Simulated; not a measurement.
Relaxed sheet of HfS2, cell area A = 11.336 Å²:

```yaml
crystal:
  lattice:
    - [3.61789, 0.00000, 0.00000]
    - [-1.80895, 3.13319, 0.00000]
    - [0.00000, 0.00000, 31.82565]
  periodic: [true, true, false]
  atoms:
    - { symbol: S, position: [0.66667, 0.33333, 0.45426] }
    - { symbol: Hf, position: [0.00000, 0.00000, 0.50000] }
    - { symbol: S, position: [0.33333, 0.66667, 0.54574] }
```

Method: DFT PBE+D3(BJ), scalar-relativistic, plane waves, PAW. Settings: cutoff 420 eV, Γ-centred mesh 12×12×1 on the computed 3-atom cell, Gaussian smearing of 0.02 eV; no spin polarisation. The sheet is isolated along c (Coulomb cut-off).

Under strain along x with y held, atoms relaxed, stress positive in compression; ΔE is the free energy at this smearing, of which the stress is the derivative:

| strain (%) | σxx (N/m) | σyy (N/m) | ΔE (meV/cell) | thickness (Å) |
| --- | --- | --- | --- | --- |
| -2 | 1.746 | 0.298 | 12.09 | 2.943 |
| +2 | -1.550 | -0.267 | 11.31 | 2.877 |

(1) Which in-plane elastic constants follow from the stresses?

(2) Do the energies agree?

(3) The unstrained thickness between the outer atoms is 2.911 Å. How does it respond?

(4) The gap on the k mesh is 0.998 eV at −2 %, 1.210 eV unstrained and 1.275 eV at +2 %. What is its slope?

## Answers

(1) Central differences over Δε = 0.04 give C11 = 82.4 N/m from the stress along the strain and C12 = 14.1 N/m from the stress across it. The sheet is hexagonal, so C22 = C11: Poisson's ratio is C12/C11 = 0.17, Young's modulus (C11² − C12²)/C11 = 80 N/m and the shear modulus (C11 − C12)/2 = 34.1 N/m.

(2) The second difference [ΔE(−ε) + ΔE(+ε)]/(A·ε²) = (12.09 + 11.31) meV/(11.336 Å² × 0.0004) × 16.02 N/m per eV/Å² = 82.7 N/m should equal C11 = 82.4 N/m; they differ by 0.3 %, so the two routes agree. The stress in compression and in tension differ in size because of the third-order constants.

(3) d ln t/dε = (2.877 − 2.943)/(2.911 × 0.04) = -0.57: the sheet thins as it is stretched, as its bonds turn towards the plane.

(4) On the stretched side 32 meV a percent, on the compressed side 106 meV a percent. The slopes differ in sign or size, which suggests that different band extrema set the gap on the two sides.

The sheet takes up in-plane strain partly by changing its S–Hf–S angles, which cost less than stretching the Hf–S bonds, hence the marked change in thickness. Formally Hf(IV) has an empty d shell, so there is no filled metal d band to add metal–metal bonding; this probably helps to make the sheet softer than the group-6 disulfides such as MoS2.

The gap opens from compression to tension, but far from linearly. It separates mainly S 3p valence states from Hf 5d conduction states, and strain shifts both through their overlap. Uniaxial strain also breaks the threefold symmetry, splitting the in-plane S p pair at Γ and making the conduction valleys at the M points inequivalent. Either splitting narrows the gap for both signs of strain, adding to the closing in compression and offsetting part of the opening in tension. This probably explains the unequal slopes without any change in the orbital character of the edges. Spin-orbit coupling, which already splits the p pair in the unstrained sheet, would round off a kink arising from the valence band.

Wall times with 3 atoms in the input, where recorded: PBE+D3(BJ) cell relaxation (2 runs), 49 s to 2.6 min each; PBE+D3(BJ) relaxation (3 runs), 3.1 to 4.6 min each. They ran on one thread of Arm Neoverse V2 or Intel Xeon at 2.5 GHz (Skylake/Cascade Lake). Launch command: `dft run input.yaml --threads 1 --pin off --max-ram 2560MiB --backend cpu --events-out ev --progress --plain --runs-dir out`. Each time covers all that its run computed. The hosts were shared, and the program was a development build.
